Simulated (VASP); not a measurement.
# AgO (F-43m) in VASP: electric field gradients with PBE

Aim: the electric field gradients of AgO with PBE.

Program: VASP 6.6.1. These are calculated values, not measurements. Logs are shortened: lines on timing, memory, paths and dates and some standing lists are left out, and cuts for length are marked.

**1. The cell of the first run**

Symmetry: F-43m, No. 216, cubic system. The conventional cell has a = 4.848 Å, b = 4.848 Å, c = 4.848 Å, α = 90.00°, β = 90.00°, γ = 90.00°. Around Ag (site symmetry -43m) lie 4 O at 2.10 Å. Around O (site symmetry -43m) lie 4 Ag at 2.10 Å.

**2. Electric field gradients, PBE (volume scaled by 1.02, PAW files)**

Input file INCAR:

```
ALGO = Fast ; EDIFF = 1E-8
ENCUT = 520 ; GGA = PE
ISIF = 2 ; ISMEAR = -1
LASPH = True ; LCHARG = False
LEFG = True ; LREAL = False
LWAVE = False ; NBANDS = 16
NELM = 60 ; PREC = Accurate
SIGMA = 0.02
```

Input file KPOINTS:

```
k-points
0
Gamma
  10 10 10
```

Input file POSCAR:

```
AgO
1.0
    0.0000000000      2.4239474846      2.4239474846
    2.4239474846      0.0000000000      2.4239474846
    2.4239474846      2.4239474846      0.0000000000
Ag O
1 1
Direct
    0.0000000000      0.0000000000      0.0000000000
    0.7500000000      0.7500000000      0.7500000000
```

Potentials or basis: VASP PAW PBE potentials, release 64 (Ag, O).

On the command line:

```
> cat potpaw_PBE.64/Ag/POTCAR potpaw_PBE.64/O/POTCAR > POTCAR
> mpirun -np 1 vasp_std > vasp.out
```

OUTCAR:

```text
EDIFF = 1E-8
   ENCUT = 520
   GGA = PE
   ISIF = 2
   ISMEAR = -1
   LASPH = True
   LREAL = False
   NELM = 60
   PREC = Accurate

 ion  position               nearest neighbor table
   1  0.000  0.000  0.000-   2 2.10   2 2.10   2 2.10   2 2.10
   2  0.750  0.750  0.750-   1 2.10   1 2.10   1 2.10   1 2.10

  LATTYP: Found a face centered cubic cell.
 ALAT       =     4.8478949692

  Lattice vectors:

 A1 = (   0.0000000000,   2.4239474846,   2.4239474846)
 A2 = (   2.4239474846,   0.0000000000,   2.4239474846)
 A3 = (   2.4239474846,   2.4239474846,   0.0000000000)

Analysis of symmetry for initial positions (statically):
=====================================================================
 Subroutine PRICEL returns:
 Original cell was already a primitive cell.

 Routine SETGRP: Setting up the symmetry group for a
 face centered cubic supercell.

 Subroutine GETGRP returns: Found 24 space group operations
 (whereof 24 operations were pure point group operations)
 out of a pool of 48 trial point group operations.

The static configuration has the point symmetry T_d .

Analysis of symmetry for dynamics (positions and initial velocities):
=====================================================================
 Subroutine PRICEL returns:
 Original cell was already a primitive cell.

 Routine SETGRP: Setting up the symmetry group for a
 face centered cubic supercell.

 Subroutine GETGRP returns: Found 24 space group operations
 (whereof 24 operations were pure point group operations)
 out of a pool of 48 trial point group operations.

The dynamic configuration has the point symmetry T_d .

 Subroutine INISYM returns: Found 24 space group operations
 (whereof 24 operations are pure point group operations),
 and found     1 'primitive' translations

----------------------------------------------------------------------------------------

                                     Primitive cell

  volume of cell :      28.4839

  direct lattice vectors                    reciprocal lattice vectors
     0.000000000  2.423947485  2.423947485    -0.206275096  0.206275096  0.206275096
[... 123 lines left out ...]
   NGX = 13   NGY = 13   NGZ = 13

 number of electron      17.0000000 magnetization

 Free energy of the ion-electron system (eV)
  ---------------------------------------------------
  ext. energy  EPLUGINS =         0.00000000
  ---------------------------------------------------
  free energy    TOTEN  =        -7.14236182 eV

  energy without entropy =       -7.13877692  energy(sigma->0) =       -7.14056937

 E-fermi :   4.7061     XC(G=0): -10.8957

 val. band max:        4.6932013972   @ k =   0.3000   0.2000   0.1000
 cond. band min:       4.7159618720   @ k =  -0.2000   0.3000   0.1000
 fundamental gap:      0.0227604748
 Fermi energy:         4.7060911356

 k-point     1 :       0.0000    0.0000    0.0000
  band No.  band energies     occupation
      1     -13.5830      2.00000
      2      -1.1736      2.00000
      3      -1.1736      2.00000
      4      -1.1736      2.00000
      5       1.5048      2.00000
      6       1.5048      2.00000
[... 433 lines left out ...]
      3      -0.2603      2.00000
      4      -0.2381      2.00000
      5       1.2174      2.00000
      6       1.7764      2.00000
[... 8 lines left out ...]
     15      25.9916      0.00000
     16      26.9275      0.00000

 [... further k-points ...]

------------------------ aborting loop because EDIFF is reached ----------------------------------------

  FORCE on cell =-STRESS in cart. coord.  units (eV):
  Direction    XX          YY          ZZ          XY          YZ          ZX
  --------------------------------------------------------------------------------------
  -------------------------------------------------------------------------------------
  Total        2.5848793      2.5848793      2.5848793      0.0000000      0.0000000      0.0000000
  in kB      145.3955895    145.3955895    145.3955895      0.0000000      0.0000000      0.0000000
  external PRESSURE =     145.3955895 kB  Pullay stress =       0.0000000 kB

 VOLUME and BASIS-vectors are now :
 -----------------------------------------------------------------------------
  energy-cutoff  :      520.00
  volume of cell :       28.48
      direct lattice vectors                 reciprocal lattice vectors
     0.000000000  2.423947485  2.423947485    -0.206275096  0.206275096  0.206275096
     2.423947485  0.000000000  2.423947485     0.206275096 -0.206275096  0.206275096
     2.423947485  2.423947485  0.000000000     0.206275096  0.206275096 -0.206275096

 POSITION                                       TOTAL-FORCE (eV/Angst)
 -----------------------------------------------------------------------------------
      0.00000      0.00000      0.00000        -0.000000     -0.000000     -0.000000
      3.63592      3.63592      3.63592         0.000000      0.000000      0.000000
 -----------------------------------------------------------------------------------
    total drift:                                0.000000      0.000000     -0.000000

  FREE ENERGIE OF THE ION-ELECTRON SYSTEM (eV)
  ---------------------------------------------------
  free  energy   TOTEN  =        -7.1423618174 eV

  energy  without entropy=       -7.1387769213  energy(sigma->0) =       -7.14056937

 Electric field gradients (V/A^2)
---------------------------------------------------------------------
 ion       V_xx      V_yy      V_zz      V_xy      V_xz      V_yz
---------------------------------------------------------------------
   1       0.000     0.000    -0.000     0.001     0.001     0.001
   2       0.000     0.000    -0.000    -0.001    -0.001    -0.001
---------------------------------------------------------------------

 Electric field gradients after diagonalization (V/A^2)
 (convention: |V_zz| > |V_xx| > |V_yy|)
----------------------------------------------------------------------
 ion       V_xx      V_yy      V_zz     asymmetry (V_yy - V_xx)/ V_zz
----------------------------------------------------------------------
   1      -0.001    -0.001     0.001       0.000
   2       0.001     0.001    -0.003       0.000
----------------------------------------------------------------------

           NMR quadrupolar parameters

 Cq : quadrupolar parameter    Cq=e*Q*V_zz/h
 eta: asymmetry parameters     (V_yy - V_xx)/ V_zz
 Q  : nuclear electric quadrupole moment in mb (millibarn)
----------------------------------------------------------------------
 ion       Cq(MHz)       eta       Q (mb)
----------------------------------------------------------------------
   1       0.000       0.000       1.000
   2      -0.000       0.000       1.000
----------------------------------------------------------------------
```

stdout:

```text
POSCAR found type information on POSCAR AgO
 POSCAR found :  2 types and       2 ions
 scaLAPACK will be used
 LDA part: xc-table for (Slater+PW92), standard interpolation
 POSCAR, INCAR and KPOINTS ok, starting setup
 FFT: planning ... GRIDC
 FFT: planning ... GRID_SOFT
 FFT: planning ... GRID
 WAVECAR not read
 entering main loop
ion   1

ion   2
```

Run time: 15 s. Hardware: 1 thread of Intel Xeon 6975P-C (Granite Rapids), shared host; peak memory 0.16 GiB.

Results:

* Free energy: -7.1424 eV
* Pressure: 14.5 GPa
* Band gap on the k mesh: none (metal or under the smearing width)

Electric field gradients, principal values (V/Å²):
```tsv
atom	Vxx	Vyy	Vzz
1 Ag	-0.001	-0.001	0.001
2 O	0.001	0.001	-0.003
```

Caveat: an odd number of electrons without spin polarisation forces a metal; a magnetic or distorted state may lie lower.
